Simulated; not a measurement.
## Relaxation of AlPd

Method: DFT PBE, scalar-relativistic, plane waves, PAW. (420 eV cutoff, 14×14×14 k-mesh, Gaussian smearing of 0.10 eV, no spin polarisation)

What was changed in MgPd: Mg → Al on all its sites, cell and atoms relaxed.

Input:

```yaml
crystal:
  lattice:
    - [3.0306999107, 0.0, 0.0]
    - [0.0, 3.0306999107, 0.0]
    - [0.0, 0.0, 3.0306999107]
  atoms:
    - { symbol: Al, position: [0.0, 0.0, 0.0] }
    - { symbol: Pd, position: [0.5, 0.5, 0.5] }
basis:
  ecutwfc: 420
kpoints:
  mp_grid: { grid: [14, 14, 14] }
hamiltonian:
  xc: pbe
scf:
  occupations: { method: gaussian, width: 0.1 }
output:
  forces: true
  stress: true
  eigenvalues: true
relax:
  adjacent_minimum: "off"
  f_tol: 0.01
  max_steps: 60
  cell: { stress_tol: 0.1 }
```

F is the free energy. Steps run on the plane waves of an earlier cell, but the last one, and at times one on the way, on a freshly chosen basis, so a repeated geometry can differ a little in energy.

Steps:

| step | F − F(1) (eV) | largest force component (eV/Å) | V (Å³/atom) | P (GPa) |
| --- | --- | --- | --- | --- |
| 1 | 0.0000 | 0.000 | 13.919 | 7.69 |
| 2 | -0.0276 | 0.000 | 14.682 | -1.31 |
| 3 | -0.0288 | 0.000 | 14.566 | -0.11 |
| 4 | -0.0288 | 0.000 | 14.556 | 0.00 |
| 5 | -0.0293 | 0.000 | 14.556 | 0.00 |

Relaxed structure:

```
CELL_PARAMETERS angstrom
3.07625 0.00000 0.00000
0.00000 3.07625 0.00000
0.00000 0.00000 3.07625
ATOMIC_POSITIONS crystal
Al 0.00000 0.00000 0.00000
Pd 0.50000 0.50000 0.50000
```

Symmetry: Pm-3m, No. 221, cubic system. Conventional cell: a = 3.076 Å, b = 3.076 Å, c = 3.076 Å, α = 90.00°, β = 90.00°, γ = 90.00°. Al (site symmetry m-3m) has 8 Pd at 2.66 Å as nearest neighbours. Around Pd (site symmetry m-3m) lie 8 Al at 2.66 Å.

The run converged. The run took about 8 core-seconds.